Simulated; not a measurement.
# ScRu under strains and displacements

The calculation used DFT PBE, scalar-relativistic, plane waves, PAW.

Cutoff 420 eV; k points 14×14×14 on the computed 2-atom cell (Γ-centred); Gaussian smearing, width 0.10 eV; no spin polarisation.

Reference cell:

```yaml
crystal:
  lattice:
    - [3.20300, 0.00000, 0.00000]
    - [0.00000, 3.20300, 0.00000]
    - [0.00000, 0.00000, 3.20300]
  atoms:
    - { symbol: Sc, position: [0.50000, 0.50000, 0.50000] }
    - { symbol: Ru, position: [0.00000, 0.00000, 0.00000] }
```

Each variant moves atoms of this cell by the vectors given, if any (Å), and then applies a symmetric strain (tensor components, Cartesian axes). The reference cell isn't relaxed at this level. Energies are per atom at zero smearing, counted from the lowest variant. Pressure is positive in compression.

1. strain (xx yy zz yz xz xy, %) 1.02 1.02 1.02 0.00 0.00 0.00
2. strain (xx yy zz yz xz xy, %) 2.28 2.28 2.28 0.00 0.00 0.00
3. strain (xx yy zz yz xz xy, %) 1.12 1.12 1.12 0.00 0.00 0.00
4. strain (xx yy zz yz xz xy, %) 0.59 0.59 0.59 0.00 0.00 0.00
5. strain (xx yy zz yz xz xy, %) -1.70 -1.70 -1.70 0.00 0.00 0.00

```tsv
variant	ΔE (meV/atom)	P (GPa)	space group
1	3.2	-3.17	Pm-3m
2	25.2	-7.57	Pm-3m
3	4.2	-3.53	Pm-3m
4	0.0	-1.46	Pm-3m
5	24.9	9.35	Pm-3m
```

Time and hardware: 5 timed runs behind this (PBE single point; inputs of 2 atoms) needed 3.8 to 5.4 s of wall time each (median 4.5 s), on one thread (processor not recorded). Launch command: `dft run input.yaml --threads 1 --pin off --max-ram 1331MiB --backend cpu --events-out ev --progress --plain --runs-dir out`. The program was a development build.
